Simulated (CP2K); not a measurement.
Crystal: HgS.

```
Hg S
1.0
     4.13778    0.00000    0.00000
     2.06889    3.58342    0.00000
     2.06889    1.19447    3.37848
Hg S
1 1
Cartesian
  0.0000 0.0000 0.0000
  6.2067 3.5834 2.5339
```

Measurements of this composition are mostly on another form, of space group No. 152.

Base run:

* Program: CP2K 2026.2
* Functional: PBE
* Potentials or basis: POTENTIAL_UZH Hg GTH-PBE-q12, S GTH-PBE-q6; TZVP-MOLOPT-PBE-GTH basis
* Density cutoff: 9184 eV
* k mesh: 8 × 8 × 8
* Occupations: fermi-dirac, width 0.05 eV
* Spin: no spin polarisation

Its results: band gap on the k mesh none (metal or under the smearing width); pressure 5.1 GPa.

Problem. The run is repeated on the same cell with these changes: functional from PBE to BEEF-vdW. What comes out?

Solution. Band gap on the k mesh none (metal or under the smearing width); pressure 6.9 GPa.

Caveats: spin-orbit coupling is left out, which moves the levels of the heavy elements; the basis of atomic orbitals isn't converged, which shifts pressures, moduli and gaps; the potentials were made for another functional, which shifts forces and pressure (some runs).

Wall times with 2 atoms in the input: PBE band structure, 35 s; BEEF-vdW band structure, 40 s. They ran on one thread of Arm Neoverse V2. Launch command: `OMP_NUM_THREADS=1 cp2k.psmp -i hgs_bands.inp -o hgs_bands.out`. This isn't a like-for-like benchmark. The hosts were shared with other jobs, which can slow a run.
